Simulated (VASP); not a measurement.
CaTl, 2 atoms in the cell. The structure is monoclinic, space group Cm (No. 8). The conventional cell has a = 5.130 Å, b = 5.552 Å, c = 3.867 Å, α = 90.00°, β = 100.01°, γ = 90.00°. Ca (site symmetry m) has 4 Tl at 2.93 to 3.35 Å as nearest neighbours. Around Tl (site symmetry m) lie 4 Ca at 2.93 to 3.35 Å.  The cell isn't the ideal one: strained and moved within a subgroup.

* Program: VASP 6.6.1
* Task: single point
* Functional: PBE
* Potentials or basis: VASP PAW PBE potentials, release 64 (Ca_sv, Tl_d)
* Cutoff: 520 eV
* k mesh: 10 × 10 × 10
* Occupations: gaussian, width 0.1 eV
* Spin: no spin polarisation
* Dipole correction: no
* Further INCAR settings: ALGO = Fast; EDIFF = 1e-07; NBANDS = 18

Potentials or basis: VASP PAW PBE potentials, release 64 (Ca_sv, Tl_d).

The run is started by

```bash
$ cat potpaw_PBE.64/Ca_sv/POTCAR potpaw_PBE.64/Tl_d/POTCAR > POTCAR
$ mpirun -np 1 vasp_std > vasp.out
```

Hardware: 1 thread of Intel(R) Xeon(R) 6975P-C (Granite Rapids), with other jobs on the host.

Q: How long does it take, and how much memory?

A: Run time: 3.1 min on 1 thread of Intel(R) Xeon(R) 6975P-C (Granite Rapids) (shared host), peak memory 0.38 GiB. Counts: scf iterations 19, k points 282.
